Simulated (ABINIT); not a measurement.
SiC (Moissanite 3C): single point with HSE06

The system is SiC (Moissanite 3C).

```xyz
2
Lattice="0.0000 2.1790 2.1790 2.1790 0.0000 2.1790 2.1790 2.1790 0.0000" Properties=species:S:1:pos:R:3 pbc="T T T"
Si    0.0000    0.0000    0.0000
C     3.2685    3.2685    3.2685
```

```json
{
  "Program": "ABINIT 10.8.3 (patched build)",
  "Task": "single point",
  "Functional": "HSE06",
  "Potentials or basis": "SG15 NC PBE v1.2",
  "Cutoff": "816 eV",
  "k mesh": "8 × 8 × 8",
  "Occupations": "fixed",
  "Spin": "no spin polarisation",
  "Most SCF steps": "60"
}
```

The band gap on the k mesh is 2.32 eV, indirect (least direct gap 5.78 eV). The valence electrons inside the program's atomic spheres are Si 1.96; C 4.27.

Levels at points of the mesh, in eV from the valence-band top:
```
           k point  band 2  band 3  band 4  band 5  band 6
(0.00, 0.00, 0.00)    0.00    0.00    0.00    7.58    8.61
(0.50, 0.00, 0.00)   -9.28   -1.15   -1.15    6.66    8.51
(0.50, 0.50, 0.00)   -8.48   -3.46   -3.46    2.32    5.42
```

It took 14 min on 8 MPI ranks on Arm Neoverse V2, on a shared host, peak memory 0.88 GiB a rank.

Caveat: Libxc's HSE differs a little from that of other programs. A k mesh can miss the band edges.
